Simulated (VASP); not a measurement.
Something may be wrong with this VASP 6.6.1 calculation of VRu.

The input INCAR:

```
PREC = Accurate
ENCUT = 520
EDIFF = 1E-7
ISMEAR = -1
SIGMA = 0.05
LREAL = F
LASPH = T
NELM = 80
ALGO = Damped
ISIF = 2
LWAVE = F
LCHARG = T
ISPIN = 2
MAGMOM = 1 2
LORBIT = 11
LMAXMIX = 4
NBANDS = 24
TIME = 2.0
```

File KPOINTS:

```
regular mesh
0
Gamma
  7 7 7
```

POSCAR

```
VRu
1.0
    2.9900000000      0.0000000000      0.0000000000
    0.0000000000      2.9900000000      0.0000000000
    0.0000000000      0.0000000000      2.9900000000
Ru V
1 1
Direct
    0.0000000000      0.0000000000      0.0000000000
    0.5000000000      0.5000000000      0.5000000000
```

Potentials or basis: VASP PAW LDA potentials, release 64 (Ru_pv, V_sv).

Launch:

```console
$ cat potpaw_LDA.64/Ru_pv/POTCAR potpaw_LDA.64/V_sv/POTCAR > POTCAR
$ mpirun -np 1 vasp_std > vasp.out
```

OUTCAR:

```text
PREC = Accurate
   ENCUT = 520
   EDIFF = 1E-7
   ISMEAR = -1
   LREAL = F
   LASPH = T
   NELM = 80
   ISIF = 2
   ISPIN = 2
   LORBIT = 11

 ion  position               nearest neighbor table
   1  0.000  0.000  0.000-   2 2.59   2 2.59   2 2.59   2 2.59   2 2.59   2 2.59   2 2.59   2 2.59

   2  0.500  0.500  0.500-   1 2.59   1 2.59   1 2.59   1 2.59   1 2.59   1 2.59   1 2.59   1 2.59

  LATTYP: Found a simple cubic cell.
 ALAT       =     2.9900000000

  Lattice vectors:

[... 1291 lines left out ...]

 VOLUME and BASIS-vectors are now :
 -----------------------------------------------------------------------------
  energy-cutoff  :      520.00
  volume of cell :       26.73
      direct lattice vectors                 reciprocal lattice vectors
     2.990000000  0.000000000  0.000000000     0.334448161  0.000000000  0.000000000
     0.000000000  2.990000000  0.000000000     0.000000000  0.334448161  0.000000000
     0.000000000  0.000000000  2.990000000     0.000000000  0.000000000  0.334448161

 POSITION                                       TOTAL-FORCE (eV/Angst)
 -----------------------------------------------------------------------------------
      0.00000      0.00000      0.00000         0.000000      0.000000      0.000000
      1.49500      1.49500      1.49500         0.000000      0.000000      0.000000
 -----------------------------------------------------------------------------------
    total drift:                                0.000000     -0.000000     -0.000000

  FREE ENERGIE OF THE ION-ELECTRON SYSTEM (eV)
  ---------------------------------------------------
  free  energy   TOTEN  =      1693.9045912115 eV

  energy  without entropy=     1693.9059209511  energy(sigma->0) =     1693.90525608

 total charge

# of ion       s       p       d       tot
------------------------------------------
    1        0.060   1.349   0.530   1.939
    2        3.145   7.693  10.908  21.747
--------------------------------------------------
tot          3.205   9.042  11.438  23.686

 magnetization (x)

# of ion       s       p       d       tot
------------------------------------------
    1        0.000  -0.009  -0.009  -0.018
    2        0.000   0.069  -0.012   0.058
--------------------------------------------------
tot          0.001   0.060  -0.020   0.040
```

On the terminal:

```text
POSCAR found type information on POSCAR RuV
[... 27 lines left out ...]
 -----------------------------------------------------------------------------
```

Task: How did it end, and where is the flaw?

Result: The run did not converge. The input holds a flaw that was put in on purpose: damping step far too long (ALGO = Damped; TIME = 2).

Of two timed runs behind this (inputs of 2 atoms; 1 unconverged or failed), the shorter lasted 24 s of wall time and the longer 28 s, on one MPI rank of Intel Xeon 6975P-C (Granite Rapids). The hosts were shared with other jobs.
